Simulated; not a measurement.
Formation energy of SrN2

The computed numbers are results of PBE, scalar-relativistic (no spin polarisation) in a plane-wave PAW code at 420 eV, 12×12×12 k-mesh, Gaussian smearing of 0.05 eV; PAW files: the program's generated set soft_2.

The chain of runs began from a cell as deposited in COD, expanded in volume.

The structure is tetragonal, space group I4/mmm (No. 139). Conventional cell: a = 3.845 Å, b = 3.845 Å, c = 6.288 Å, α = 90.00°, β = 90.00°, γ = 90.00°. Around Sr (site symmetry 4/mmm) lie 10 N at 2.52 to 2.79 Å. Around N (site symmetry 4mm) lie 1 N at 1.25 Å. (Neighbours are counted to 15 % beyond the shortest distance.)

The elements were computed in their standard states (gases as isolated molecules) with the same datasets, cutoff and functional. Total energies depend on the potentials used, so only differences within one code and one set of settings carry meaning.

Energy of the relaxed cell (3 atoms, smearing extrapolated to zero): -4313.673 eV. Elements, in eV/atom: Sr -3544.220, N -384.013.

**Question.** What is the formation energy?

**Answer.** [-4313.673 − (1 × -3544.220 + 2 × -384.013)] / 3 = -0.48 eV/atom, or -46 kJ per mole of atoms.

The value is for 0 K, without zero-point energy and without any correction for the binding of gas molecules. The functional's error in the binding of N₂ enters directly. A negative value shows stability against the elements alone, not against other compounds or structures.

Cost: the PBE single point behind this (3 atoms in its input) took 20 s of wall time on 2 threads of Arm Neoverse V2, with a peak memory of 0.51 GiB. The command was `dft run input.yaml --threads 2 --pin off --max-ram 2662MiB --backend cpu --events-out ev --progress --plain --runs-dir out`. The host was shared with other jobs. The program was a development build.
